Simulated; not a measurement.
**YPb$_{3}$: eigenvalues along the path**

```
CELL_PARAMETERS angstrom
4.82300 0.00000 0.00000
0.00000 4.82300 0.00000
0.00000 0.00000 4.82300
ATOMIC_POSITIONS crystal
Y 0.00000 0.00000 0.00000
Pb 0.00000 0.50000 0.50000
Pb 0.50000 0.00000 0.50000
Pb 0.50000 0.50000 0.00000
```

Atoms are numbered in the order listed.

The cell is COD entry 1523308, as deposited and not checked against the literature; nothing was relaxed.

Spin polarisation is left out, and whether a magnetic state lies lower isn't shown here.

No spin–orbit coupling, which matters for the heavy atoms here.

All numbers below come from DFT, PBE, all-electron LAPW, scalar-relativistic.

Sampling and basis: a Γ-centred 8×8×8 k mesh, Fermi–Dirac smearing of 0.08 eV, basis error target 0.5 meV/atom, no spin polarisation.

Path points, in fractions of the reciprocal vectors: Γ (0.000, 0.000, 0.000), X (0.000, 0.500, 0.000), M (0.500, 0.500, 0.000), R (0.500, 0.500, 0.500). Levels in eV from the Fermi level; bands 43 to 76, counted from the lowest band of the run. The gap is zero.

```
# k(1/Å) point b43 b44 b45 b46 b47 b48 b49 b50 b51 b52 b53 b54 b55 b56 b57 b58 b59 b60 b61 b62 b63 b64 b65 b66 b67 b68 b69 b70 b71 b72 b73 b74 b75 b76
0.000 Γ -17.21 -17.21 -17.21 -17.20 -17.03 -17.03 -16.92 -16.92 -16.92 -16.86 -16.86 -16.71 -16.69 -16.69 -16.69 -11.60 -6.78 -6.78 -2.84 -2.84 -2.84 1.37 1.37 1.37 1.39 1.39 1.55 1.97 1.97 1.97 4.50 4.50 4.50 8.32
0.081 - -17.21 -17.21 -17.21 -17.20 -17.03 -17.03 -16.92 -16.92 -16.92 -16.86 -16.86 -16.71 -16.70 -16.70 -16.69 -11.57 -6.88 -6.77 -2.83 -2.83 -2.76 0.94 1.16 1.16 1.37 1.40 1.64 2.22 2.22 2.45 4.33 4.43 4.43 8.48
0.163 - -17.21 -17.20 -17.20 -17.19 -17.03 -17.02 -16.92 -16.92 -16.92 -16.87 -16.86 -16.72 -16.71 -16.71 -16.69 -11.49 -7.16 -6.74 -2.78 -2.78 -2.55 0.34 0.84 0.84 1.38 1.44 1.92 2.65 2.65 3.14 3.89 4.25 4.25 8.60
0.244 - -17.21 -17.18 -17.18 -17.18 -17.03 -17.01 -16.93 -16.92 -16.92 -16.88 -16.86 -16.74 -16.74 -16.73 -16.69 -11.36 -7.54 -6.69 -2.72 -2.72 -2.25 -0.23 0.55 0.55 1.38 1.49 2.39 3.04 3.04 3.34 3.82 4.11 4.11 8.29
0.326 - -17.20 -17.16 -17.15 -17.15 -17.02 -16.99 -16.93 -16.92 -16.92 -16.89 -16.86 -16.77 -16.77 -16.75 -16.69 -11.19 -7.99 -6.64 -2.64 -2.64 -1.92 -0.72 0.31 0.31 1.39 1.53 2.75 3.04 3.12 3.12 4.26 4.26 4.45 7.88
0.407 - -17.20 -17.13 -17.11 -17.11 -17.02 -16.97 -16.94 -16.91 -16.91 -16.91 -16.86 -16.81 -16.81 -16.77 -16.69 -10.96 -8.44 -6.58 -2.56 -2.56 -1.56 -1.13 0.14 0.14 1.39 1.53 2.28 2.93 2.93 3.76 4.73 4.73 4.97 7.50
0.489 - -17.19 -17.11 -17.07 -17.07 -17.01 -16.95 -16.94 -16.93 -16.92 -16.92 -16.86 -16.85 -16.85 -16.78 -16.69 -10.71 -8.87 -6.52 -2.49 -2.49 -1.43 -1.22 0.03 0.03 1.36 1.40 2.01 2.71 2.71 4.57 5.27 5.27 5.36 7.22
0.570 - -17.19 -17.09 -17.03 -17.03 -17.01 -16.95 -16.94 -16.93 -16.93 -16.93 -16.88 -16.88 -16.86 -16.80 -16.69 -10.46 -9.23 -6.48 -2.45 -2.45 -1.62 -0.94 -0.03 -0.03 1.08 1.40 1.96 2.55 2.55 5.32 5.59 5.76 5.76 7.14
0.651 X -17.19 -17.08 -17.01 -17.00 -17.00 -16.96 -16.96 -16.96 -16.94 -16.92 -16.88 -16.88 -16.86 -16.80 -16.69 -10.34 -9.39 -6.47 -2.43 -2.43 -1.69 -0.82 -0.05 -0.05 0.94 1.40 1.95 2.49 2.49 5.67 5.67 5.97 5.97 7.34
0.733 - -17.19 -17.08 -17.01 -17.00 -17.00 -16.96 -16.96 -16.95 -16.94 -16.92 -16.88 -16.88 -16.86 -16.80 -16.70 -10.32 -9.37 -6.54 -2.40 -2.37 -1.80 -1.02 -0.15 0.27 0.92 1.54 2.02 2.42 2.57 5.12 5.59 5.86 6.53 7.19
0.814 - -17.18 -17.08 -17.02 -17.01 -17.00 -16.96 -16.95 -16.95 -16.94 -16.92 -16.88 -16.87 -16.87 -16.80 -16.71 -10.25 -9.31 -6.76 -2.32 -2.22 -2.22 -1.11 -0.38 0.73 0.85 1.89 2.22 2.23 2.81 4.48 5.38 5.65 6.98 7.14
0.896 - -17.16 -17.08 -17.03 -17.01 -17.00 -16.96 -16.95 -16.95 -16.94 -16.93 -16.88 -16.87 -16.86 -16.80 -16.73 -10.14 -9.21 -7.06 -2.78 -2.19 -2.00 -1.00 -0.63 0.76 1.06 1.92 2.34 2.52 3.17 3.93 5.18 5.45 6.85 7.53
0.977 - -17.13 -17.07 -17.05 -17.01 -16.99 -16.96 -16.95 -16.95 -16.93 -16.93 -16.88 -16.88 -16.84 -16.80 -16.76 -9.99 -9.09 -7.42 -3.32 -2.01 -1.76 -0.85 -0.79 0.64 1.28 1.55 2.64 2.85 3.31 3.79 5.24 5.32 6.79 7.14
1.058 - -17.10 -17.07 -17.06 -17.00 -16.99 -16.96 -16.95 -16.94 -16.94 -16.93 -16.89 -16.88 -16.83 -16.80 -16.80 -9.79 -8.95 -7.80 -3.80 -1.79 -1.52 -1.04 -0.52 0.51 1.16 1.42 2.45 2.96 3.39 4.33 5.23 5.68 6.68 6.78
1.140 - -17.08 -17.07 -17.07 -16.99 -16.99 -16.96 -16.95 -16.94 -16.94 -16.92 -16.90 -16.87 -16.84 -16.82 -16.80 -9.57 -8.83 -8.17 -4.17 -1.57 -1.31 -1.18 -0.21 0.39 0.79 1.52 2.08 2.68 3.95 4.95 5.18 6.18 6.27 6.83
1.221 - -17.08 -17.08 -17.04 -16.99 -16.98 -16.96 -16.95 -16.95 -16.94 -16.93 -16.90 -16.87 -16.87 -16.81 -16.81 -9.32 -8.73 -8.51 -4.41 -1.37 -1.26 -1.15 0.09 0.28 0.51 1.58 1.71 2.50 4.52 5.15 5.53 5.65 6.61 7.12
1.303 M -17.08 -17.08 -17.03 -16.99 -16.97 -16.96 -16.96 -16.95 -16.94 -16.94 -16.89 -16.88 -16.87 -16.81 -16.81 -9.16 -8.70 -8.70 -4.50 -1.29 -1.29 -1.09 0.23 0.23 0.39 1.53 1.61 2.44 5.03 5.14 5.14 5.80 6.65 7.37
1.418 - -17.09 -17.07 -17.05 -16.99 -16.98 -16.98 -16.95 -16.94 -16.93 -16.93 -16.90 -16.87 -16.86 -16.82 -16.80 -9.45 -8.66 -8.46 -4.33 -1.44 -1.24 -1.23 0.11 0.22 0.61 1.58 1.77 2.60 4.32 5.08 5.32 5.91 6.59 6.93
1.533 - -17.10 -17.09 -17.04 -17.03 -17.01 -16.98 -16.94 -16.94 -16.92 -16.90 -16.88 -16.88 -16.84 -16.82 -16.78 -9.91 -8.53 -8.11 -3.88 -1.75 -1.62 -1.08 0.18 0.19 1.11 1.39 1.89 3.19 3.63 4.58 4.89 6.14 6.37 6.77
1.648 - -17.12 -17.12 -17.07 -17.05 -17.01 -16.97 -16.94 -16.93 -16.91 -16.89 -16.88 -16.87 -16.84 -16.78 -16.77 -10.37 -8.31 -7.76 -3.30 -2.07 -2.00 -0.83 0.11 0.58 0.93 1.69 1.81 3.08 3.72 4.16 4.57 5.30 6.05 7.18
1.763 - -17.15 -17.14 -17.12 -17.09 -17.00 -16.96 -16.95 -16.92 -16.91 -16.90 -16.87 -16.84 -16.79 -16.75 -16.75 -10.79 -8.01 -7.43 -2.96 -2.35 -1.92 -0.48 -0.29 0.56 1.23 1.69 2.04 2.92 3.58 4.02 4.13 4.56 5.64 7.37
1.878 - -17.18 -17.17 -17.16 -17.13 -17.01 -16.99 -16.94 -16.92 -16.91 -16.89 -16.87 -16.79 -16.75 -16.73 -16.73 -11.13 -7.65 -7.15 -2.99 -2.57 -1.22 -1.13 -0.05 0.62 1.57 1.85 2.05 2.98 3.39 3.56 3.60 4.34 4.89 8.16
1.994 - -17.20 -17.19 -17.19 -17.17 -17.02 -17.01 -16.93 -16.92 -16.91 -16.87 -16.86 -16.75 -16.72 -16.72 -16.71 -11.39 -7.26 -6.94 -2.98 -2.72 -1.97 -0.34 0.45 0.84 1.48 1.60 2.22 2.90 3.00 3.07 3.94 3.95 4.42 8.78
2.109 - -17.21 -17.21 -17.21 -17.20 -17.03 -17.03 -16.92 -16.92 -16.92 -16.86 -16.86 -16.72 -16.70 -16.70 -16.70 -11.54 -6.92 -6.82 -2.89 -2.81 -2.60 0.61 0.99 1.15 1.41 1.43 1.73 2.31 2.38 2.78 4.07 4.36 4.48 8.59
2.224 Γ -17.21 -17.21 -17.21 -17.20 -17.03 -17.03 -16.92 -16.92 -16.92 -16.86 -16.86 -16.71 -16.69 -16.69 -16.69 -11.60 -6.78 -6.78 -2.84 -2.84 -2.84 1.37 1.37 1.37 1.39 1.39 1.55 1.97 1.97 1.97 4.50 4.50 4.50 8.32
2.365 - -17.21 -17.20 -17.20 -17.19 -17.03 -17.03 -16.92 -16.92 -16.92 -16.86 -16.86 -16.72 -16.71 -16.71 -16.70 -11.52 -6.91 -6.91 -3.02 -2.58 -2.58 0.53 0.53 1.41 1.41 1.43 1.86 2.07 2.87 2.87 3.82 4.42 4.42 8.55
2.506 - -17.20 -17.18 -17.18 -17.16 -17.01 -17.01 -16.94 -16.91 -16.91 -16.87 -16.87 -16.76 -16.74 -16.74 -16.70 -11.29 -7.22 -7.22 -3.42 -1.91 -1.91 -0.45 -0.45 1.49 1.50 1.50 2.22 2.37 2.95 3.77 3.77 4.48 4.48 8.19
2.647 - -17.18 -17.14 -17.14 -17.11 -16.98 -16.98 -16.96 -16.91 -16.91 -16.88 -16.88 -16.81 -16.78 -16.78 -16.71 -10.91 -7.57 -7.57 -3.80 -1.37 -1.37 -0.92 -0.92 0.81 1.59 1.65 1.65 2.84 3.77 3.77 4.05 5.39 5.39 7.06
2.788 - -17.16 -17.11 -17.11 -17.05 -16.99 -16.97 -16.97 -16.91 -16.91 -16.88 -16.88 -16.88 -16.82 -16.82 -16.71 -10.41 -7.88 -7.88 -4.06 -2.09 -2.09 -0.64 0.10 0.10 1.68 1.84 1.84 3.47 3.73 3.73 5.00 5.97 6.24 6.24
2.929 - -17.14 -17.08 -17.08 -17.03 -17.00 -17.00 -16.99 -16.95 -16.90 -16.90 -16.88 -16.88 -16.81 -16.81 -16.71 -9.82 -8.12 -8.12 -4.15 -2.68 -2.68 -1.96 1.08 1.08 1.74 2.02 2.02 3.92 3.99 3.99 4.21 6.57 6.57 7.10
3.070 - -17.12 -17.08 -17.08 -17.06 -17.04 -17.04 -17.00 -16.94 -16.89 -16.89 -16.88 -16.88 -16.77 -16.77 -16.72 -9.19 -8.29 -8.29 -4.16 -3.11 -3.11 -3.01 1.58 1.82 1.82 2.18 2.18 2.97 4.68 4.68 4.97 6.40 6.40 8.18
3.211 - -17.11 -17.10 -17.10 -17.08 -17.05 -17.05 -17.04 -16.91 -16.90 -16.90 -16.88 -16.88 -16.73 -16.73 -16.72 -8.65 -8.39 -8.39 -4.41 -3.46 -3.38 -3.38 1.13 2.12 2.12 2.43 2.43 2.63 5.55 5.55 5.61 6.07 6.07 8.77
3.352 R -17.11 -17.11 -17.11 -17.09 -17.05 -17.05 -17.05 -16.90 -16.90 -16.90 -16.87 -16.87 -16.72 -16.72 -16.72 -8.42 -8.42 -8.42 -4.64 -3.47 -3.47 -3.47 0.88 2.15 2.15 2.59 2.59 2.59 5.87 5.87 5.87 6.02 6.02 8.91
3.467 - -17.11 -17.11 -17.10 -17.08 -17.05 -17.05 -17.04 -16.91 -16.90 -16.90 -16.88 -16.87 -16.73 -16.72 -16.72 -8.56 -8.44 -8.37 -4.47 -3.51 -3.44 -3.36 1.05 2.12 2.15 2.46 2.50 2.60 5.55 5.76 5.88 5.92 5.97 8.75
3.582 - -17.11 -17.09 -17.08 -17.07 -17.05 -17.05 -17.02 -16.92 -16.90 -16.89 -16.88 -16.88 -16.76 -16.74 -16.72 -8.89 -8.52 -8.24 -4.10 -3.54 -3.33 -2.97 1.38 2.06 2.07 2.11 2.39 2.65 4.69 5.44 5.46 5.93 6.16 8.51
3.698 - -17.12 -17.08 -17.05 -17.05 -17.04 -17.04 -16.97 -16.95 -16.91 -16.89 -16.88 -16.88 -16.80 -16.76 -16.73 -9.28 -8.66 -8.02 -3.73 -3.46 -3.14 -2.24 1.33 1.36 1.98 2.08 2.70 2.75 3.89 4.78 5.12 5.94 6.19 8.24
3.813 - -17.13 -17.06 -17.06 -17.03 -17.03 -17.01 -16.98 -16.92 -16.91 -16.90 -16.88 -16.86 -16.85 -16.79 -16.74 -9.64 -8.85 -7.72 -3.40 -3.18 -2.89 -1.31 0.42 1.03 1.67 2.00 2.91 3.33 3.35 4.08 4.94 5.86 5.95 7.93
3.928 - -17.14 -17.06 -17.04 -17.02 -17.00 -17.00 -16.98 -16.92 -16.91 -16.89 -16.89 -16.89 -16.83 -16.82 -16.74 -9.94 -9.05 -7.36 -3.07 -2.71 -2.57 -0.58 -0.34 0.73 1.20 1.90 2.94 2.95 3.54 3.69 4.99 5.68 5.96 7.57
4.043 - -17.16 -17.07 -17.02 -17.01 -17.01 -16.98 -16.96 -16.94 -16.92 -16.92 -16.89 -16.87 -16.85 -16.81 -16.72 -10.16 -9.23 -6.96 -2.76 -2.21 -2.05 -1.50 0.46 0.46 0.66 1.80 2.65 2.69 2.86 4.04 5.23 5.97 6.26 7.13
4.158 - -17.18 -17.08 -17.01 -17.01 -17.00 -16.96 -16.96 -16.95 -16.94 -16.92 -16.89 -16.87 -16.86 -16.80 -16.70 -10.29 -9.35 -6.61 -2.52 -2.17 -1.86 -1.31 0.17 0.19 0.87 1.62 2.14 2.49 2.54 4.81 5.52 5.97 6.62 6.99
4.273 X -17.19 -17.08 -17.01 -17.00 -17.00 -16.96 -16.96 -16.96 -16.94 -16.92 -16.88 -16.88 -16.86 -16.80 -16.69 -10.34 -9.39 -6.47 -2.43 -2.43 -1.69 -0.82 -0.05 -0.05 0.94 1.40 1.95 2.49 2.49 5.67 5.67 5.97 5.97 7.34
5.195 R -17.11 -17.11 -17.11 -17.09 -17.05 -17.05 -17.05 -16.90 -16.90 -16.90 -16.87 -16.87 -16.72 -16.72 -16.72 -8.42 -8.42 -8.42 -4.64 -3.47 -3.47 -3.47 0.88 2.15 2.15 2.59 2.59 2.59 5.87 5.87 5.87 6.02 6.02 8.91
5.276 - -17.11 -17.11 -17.11 -17.09 -17.05 -17.05 -17.05 -16.90 -16.90 -16.90 -16.88 -16.87 -16.72 -16.72 -16.72 -8.46 -8.43 -8.43 -4.55 -3.53 -3.42 -3.42 0.97 2.13 2.16 2.54 2.54 2.58 5.79 5.82 5.82 5.93 6.02 8.82
5.357 - -17.10 -17.10 -17.10 -17.08 -17.05 -17.05 -17.04 -16.91 -16.90 -16.90 -16.88 -16.87 -16.73 -16.73 -16.73 -8.56 -8.46 -8.46 -4.28 -3.67 -3.26 -3.26 1.19 2.06 2.21 2.39 2.39 2.56 5.17 5.68 5.68 5.99 6.08 8.63
5.439 - -17.09 -17.09 -17.09 -17.07 -17.04 -17.04 -17.02 -16.92 -16.90 -16.90 -16.89 -16.87 -16.75 -16.74 -16.74 -8.70 -8.51 -8.51 -3.88 -3.86 -3.01 -3.01 1.43 1.96 2.13 2.13 2.38 2.53 4.34 5.50 5.50 5.95 6.32 8.42
5.520 - -17.09 -17.09 -17.08 -17.05 -17.03 -17.03 -17.00 -16.93 -16.90 -16.90 -16.90 -16.87 -16.77 -16.76 -16.76 -8.84 -8.57 -8.57 -4.06 -3.36 -2.68 -2.68 1.55 1.77 1.77 1.85 2.50 2.78 3.43 5.35 5.35 5.91 6.60 8.24
5.602 - -17.08 -17.08 -17.06 -17.03 -17.01 -17.01 -16.98 -16.94 -16.91 -16.91 -16.91 -16.87 -16.79 -16.77 -16.77 -8.97 -8.62 -8.62 -4.24 -2.76 -2.28 -2.28 1.33 1.33 1.57 1.76 2.39 2.58 3.36 5.24 5.24 5.87 6.88 8.10
5.683 - -17.08 -17.08 -17.05 -17.01 -16.99 -16.99 -16.95 -16.95 -16.92 -16.92 -16.92 -16.87 -16.82 -16.79 -16.79 -9.07 -8.66 -8.66 -4.38 -2.10 -1.86 -1.86 0.86 0.86 1.56 1.59 1.68 2.46 4.03 5.18 5.18 5.83 7.13 7.79
5.764 - -17.08 -17.08 -17.03 -17.00 -16.97 -16.97 -16.97 -16.94 -16.93 -16.93 -16.92 -16.87 -16.85 -16.80 -16.80 -9.14 -8.69 -8.69 -4.47 -1.48 -1.48 -1.45 0.43 0.43 0.80 1.54 1.63 2.44 4.68 5.15 5.15 5.81 7.04 7.31
5.846 M -17.08 -17.08 -17.03 -16.99 -16.97 -16.96 -16.96 -16.95 -16.94 -16.94 -16.89 -16.88 -16.87 -16.81 -16.81 -9.16 -8.70 -8.70 -4.50 -1.29 -1.29 -1.09 0.23 0.23 0.39 1.53 1.61 2.44 5.03 5.14 5.14 5.80 6.65 7.37
```

The run behind this (4 atoms in its input) needed 2 min (wall time) on one thread (processor not recorded). The program was a development build.
